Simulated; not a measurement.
Input and command of a calculation (plane waves; scalar-relativistic PAW potentials unless the input names others):

```yaml
crystal:
  lattice:
    - [0.0, 1.52431275, 1.52431275]
    - [1.52431275, 0.0, 1.52431275]
    - [1.52431275, 1.52431275, 0.0]
  atoms:
    - { symbol: Ge, position: [0.534715776, 0.465284224, 0.465284224] }
    - { symbol: Ge, position: [0.715284224, 0.784715776, 0.784715776] }
basis:
  ecutwfc: 420
kpoints:
  mp_grid: { grid: [18, 18, 18] }
hamiltonian:
  xc: pbe
scf:
  occupations: { method: gaussian, width: 0.15 }
  max_iter: 60
output:
  forces: true
  eigenvalues: true
  stress: true
```

```bash
dft run input.yaml --threads 2 --pin off --max-ram 5120MiB --backend cpu --events-out ev --progress --plain --runs-dir out
```

Abridged log:
```
Basis set: ecut = 420 eV, 137 PW (Γ), exchange–correlation on 30×30×30 points (8 copies of the dense FFT grid, shifted against one another)
Bands: 18, of which v1, the nominal top of the filled ones, is band 14 counted from 1 (13 counted from 0)
Symmetry: 8 space group operations
k-points: 865 of 5832
SCF iter   1: F=—  HF=-8441.125647 eV  |F-HF|=—  |Δ(HF+E_count)|=         —  Δρ=8.63e-1  dr2=2.77e1  ethr=1.77e-3  ⟨swp⟩=10.0  Hψ=125044  notcnv=0
SCF iter   2: F=—  HF=-8430.369244 eV  |F-HF|=—  |Δ(HF+E_count)|=    1.08e1  Δρ=3.28e-1  dr2=2.46e0  ethr=1.77e-3  ⟨swp⟩=7.1  Hψ=68164  notcnv=0  defer=124
SCF iter   3: F=—  HF=-8429.493129 eV  |F-HF|=—  |Δ(HF+E_count)|=   8.76e-1  Δρ=8.29e-2  dr2=1.52e-1  ethr=1.77e-3  ⟨swp⟩=5.0  Hψ=42566  notcnv=0  defer=128
SCF iter   4: F=—  HF=-8429.481519 eV  |F-HF|=—  |Δ(HF+E_count)|=   1.16e-2  Δρ=1.27e-2  dr2=2.27e-3  ethr=5.43e-4  ⟨swp⟩=3.8  Hψ=33576  notcnv=0  defer=119
SCF iter   5: F=—  HF=-8429.486264 eV  |F-HF|=—  |Δ(HF+E_count)|=   4.75e-3  Δρ=2.43e-3  dr2=1.16e-4  ethr=8.11e-6  ⟨swp⟩=3.7  Hψ=36678  notcnv=0  defer=110
SCF iter   6: F=—  HF=-8429.486368 eV  |F-HF|=—  |Δ(HF+E_count)|=   1.04e-4  Δρ=1.89e-4  dr2=4.98e-7  ethr=4.15e-7  ⟨swp⟩=3.6  Hψ=33519  notcnv=0  defer=110
SCF iter   7: F=—  HF=-8429.486364 eV  |F-HF|=—  |Δ(HF+E_count)|=   4.56e-6  Δρ=2.97e-5  dr2=2.05e-8  ethr=3.57e-10  ⟨swp⟩=22.0  Hψ=181118  notcnv=0
SCF iter   8: F=-8429.486364 eV  HF=-8429.486364 eV  |F-HF|=7.09e-11  |Δ(HF+E_count)|=   5.20e-9  Δρ=2.38e-6  dr2=1.45e-10  ethr=7.32e-11  ⟨swp⟩=5.0  Hψ=78900  notcnv=0
SCF 1 converged in 8 iterations: F = -8429.486364 eV  dr2 = 1.45e-10
SCF converged after 8 iterations
Free energy (F): -8429.486364 eV
Harris-Foulkes:  -8429.486364 eV  (|F-HF|=7.09e-11)
Internal energy: -8429.480637 eV  (E = F + TS)
E sigma→0 (E₀):  -8429.483501 eV
Entropy (-TS):   -0.005727 eV (-2.863 meV/atom)
Fermi energy:    72.874654 eV
--- Forces (eV/Å), atoms counted from 1 ---
  atom   1  Ge    59.28961984     0.00000000     0.00000000
  atom   2  Ge   -59.28961984     0.00000000     0.00000000
--- Stress (GPa, compression-positive) ---
     5661.065899       0.000000       0.000000
        0.000000    6516.474912   -2274.313485
        0.000000   -2274.313485    6516.474912
  P = ⅓ Tr σ = 6231.3386 GPa (62313.386 kbar)
```

Q: The run was meant for a cell not far from equilibrium. What is wrong with this input?

A: The fault is a lattice far too small (lattice vectors times 0.529). Setting it back cures it. The run converged all the same, with an energy at zero smearing 79.9 eV/atom above the reference's, pressure 6231.34 GPa, largest force 59.290 eV/Å, no gap on the mesh, so convergence alone doesn't show that an input is right. A reference run of the cell with lattice vectors 0.0000 2.8805 2.8805; 2.8805 0.0000 2.8805; 2.8805 2.8805 0.0000 Å and the atoms in their places converged with pressure 4.22 GPa, largest force 3.359 eV/Å, no gap on the mesh.

The run took 31 s on 2 threads of Intel(R) Xeon(R) Processor @ 2.50GHz (Skylake/Cascade Lake), with other jobs on the host, peak memory 0.43 GiB.